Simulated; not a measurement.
# Relaxation of SnSb

All numbers below come from DFT PBE, scalar-relativistic, plane waves, PAW. Settings: 420 eV cutoff, 12×12×12 k-mesh, Gaussian smearing of 0.10 eV, no spin polarisation.

What was changed: relaxed at 15 GPa.

A cell with an odd number of electrons and no spin polarisation is a metal by construction and may be lower with spin.

Other phases may be more stable at this pressure.

Input:

```yaml
crystal:
  lattice:
    - [2.0497567842, 1.1834276311, 3.349624298]
    - [-2.0497567842, 1.1834276311, 3.349624298]
    - [0.0, -2.3668552622, 3.349624298]
  atoms:
    - { symbol: Sn, position: [0.0, 0.0, 0.0] }
    - { symbol: Sb, position: [0.5, 0.5, 0.5] }
basis:
  ecutwfc: 420
kpoints:
  mp_grid: { grid: [12, 12, 12] }
hamiltonian:
  xc: pbe
scf:
  occupations: { method: gaussian, width: 0.1 }
output:
  forces: true
  stress: true
  eigenvalues: true
relax:
  adjacent_minimum: "off"
  f_tol: 0.008
  max_steps: 50
  cell: { stress_tol: 0.08, p_target: 15.0 }
```

F is the free energy. Steps run on the plane waves of an earlier cell, but the last one, and at times one on the way, on a freshly chosen basis, so a repeated geometry can differ a little in energy. The relaxation lowers the enthalpy F + PV at the target pressure, so F itself can rise.

At step 2 F + PV rises: a step can overshoot before the optimiser corrects it.

Steps:

| step | F − F(1) (eV) | largest force component (eV/Å) | V (Å³/atom) | P (GPa) |
| --- | --- | --- | --- | --- |
| 1 | 0.0000 | 0.000 | 24.376 | 15.95 |
| 2 | -0.1123 | 0.000 | 25.000 | 13.07 |
| 3 | -0.0388 | 0.000 | 24.578 | 14.97 |
| 4 | -0.0389 | 0.000 | 24.578 | 14.97 |

Relaxed structure:

```
CELL_PARAMETERS angstrom
2.05558 1.18679 3.35823
-2.05558 1.18679 3.35823
0.00000 -2.37358 3.35823
ATOMIC_POSITIONS crystal
Sn 0.00000 0.00000 0.00000
Sb 0.50000 0.50000 0.50000
```

It takes space group Fm-3m (No. 225, cubic). The conventional cell has a = 5.815 Å, b = 5.815 Å, c = 5.815 Å, α = 90.00°, β = 90.00°, γ = 90.00°. Sn (site symmetry m-3m) has 6 Sb at 2.91 Å as nearest neighbours. Around Sb (site symmetry m-3m) lie 6 Sn at 2.91 Å.

The run converged. The run took of the order of 70 core-seconds.